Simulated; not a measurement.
Input, command and steps of a relaxation.

```yaml
crystal:
  lattice:
    - [3.744669, -1.831055, 0.0]
    - [3.744669, 1.831055, 0.0]
    - [-0.726847, 0.0, 6.465946]
  atoms:
    - { symbol: Cr, position: [0.0, 0.0, 0.0], spin: 3.85 }
    - { symbol: Br, position: [0.645774, 0.645774, 0.233228] }
    - { symbol: Br, position: [0.354226, 0.354226, 0.766772] }
basis:
  ecutwfc: 420
kpoints:
  mp_grid: { grid: [12, 12, 6] }
hamiltonian:
  xc: pbesol
scf:
  occupations: { method: gaussian, width: 0.02 }
output:
  forces: true
  stress: true
  eigenvalues: true
  populations: true
magnetization:
  spin_polarized: true
relax:
  adjacent_minimum: "off"
  f_tol: 0.005
  max_steps: 80
  cell: { stress_tol: 0.05 }
```

```bash
dft run input.yaml --threads 1 --pin off --max-ram 2560MiB --backend cpu --events-out ev --progress --plain --runs-dir out
```

All numbers below come from an electronic-structure code, DFT PBEsol, scalar-relativistic, plane waves, PAW.

Of 6 frames 6 are shown, positions in Å and forces in eV/Å; the SCF threshold varies from step to step. Steps run on the plane waves of an earlier cell, with a Pulay correction in the pressure. The basis is chosen afresh for the last frame, the zero of the energies, and at times for earlier ones too; energy and pressure step there, also at an unchanged geometry.

```xyz
3
Lattice="3.7447 -1.8311 0.0000 3.7447 1.8311 0.0000 -0.7268 0.0000 6.4659" Properties=species:S:1:pos:R:3:forces:R:3 pbc="T T T" step=1 free_energy_over_end_meV_per_atom=17.06 pressure_GPa=-2.36
Cr    0.0000    0.0000    0.0000    0.0000    0.0000    0.0000
Br    4.6669    0.0000    1.5080   -0.1151    0.0000   -0.3789
Br    2.0956    0.0000    4.9579    0.1151    0.0000    0.3789
3
Lattice="3.6169 -1.7987 0.0258 3.6169 1.7987 0.0258 -0.6575 0.0000 6.4458" Properties=species:S:1:pos:R:3:forces:R:3 pbc="T T T" step=2 free_energy_over_end_meV_per_atom=3.69 pressure_GPa=0.73
Cr    0.0000    0.0000    0.0000    0.0000    0.0000    0.0000
Br    4.5779    0.0000    1.4537    0.0431    0.0000    0.2341
Br    1.9985    0.0000    5.0438   -0.0431    0.0000   -0.2341
3
Lattice="3.6155 -1.7915 0.0079 3.6155 1.7915 0.0079 -0.6882 0.0000 6.4364" Properties=species:S:1:pos:R:3:forces:R:3 pbc="T T T" step=3 free_energy_over_end_meV_per_atom=0.44 pressure_GPa=-0.14
Cr    0.0000    0.0000    0.0000    0.0000    0.0000    0.0000
Br    4.5598    0.0000    1.4814   -0.0141    0.0000   -0.0123
Br    1.9830    0.0000    4.9708    0.0141    0.0000    0.0123
3
Lattice="3.5873 -1.7939 0.0022 3.5873 1.7939 0.0022 -0.6925 0.0000 6.4319" Properties=species:S:1:pos:R:3:forces:R:3 pbc="T T T" step=4 free_energy_over_end_meV_per_atom=-0.04 pressure_GPa=-0.05
Cr    0.0000    0.0000    0.0000    0.0000    0.0000    0.0000
Br    4.5229    0.0000    1.4780   -0.0053    0.0000   -0.0027
Br    1.9592    0.0000    4.9583    0.0053    0.0000    0.0027
3
Lattice="3.5472 -1.7981 -0.0057 3.5472 1.7981 -0.0057 -0.6984 0.0000 6.4285" Properties=species:S:1:pos:R:3:forces:R:3 pbc="T T T" step=5 free_energy_over_end_meV_per_atom=-0.31 pressure_GPa=0.03
Cr    0.0000    0.0000    0.0000    0.0000    0.0000    0.0000
Br    4.4707    0.0000    1.4741    0.0025    0.0000    0.0025
Br    1.9252    0.0000    4.9429   -0.0025    0.0000   -0.0025
3
Lattice="3.5472 -1.7981 -0.0057 3.5472 1.7981 -0.0057 -0.6984 0.0000 6.4285" Properties=species:S:1:pos:R:3:forces:R:3 pbc="T T T" step=6 free_energy_over_end_meV_per_atom=0.00 pressure_GPa=0.03
Cr    0.0000    0.0000    0.0000    0.0000    0.0000    0.0000
Br    4.4707    0.0000    1.4741    0.0027    0.0000    0.0028
Br    1.9252    0.0000    4.9429   -0.0027    0.0000   -0.0028
```

It took 10 min on 1 thread of AMD EPYC (Zen 3) (shared host), peak memory 0.9 GiB.

The cell holds one magnetic atom, so it can only be ferromagnetic; an antiferromagnetic order may lie lower. The cell holds layers, and where no dispersion correction was added their binding is poorly described.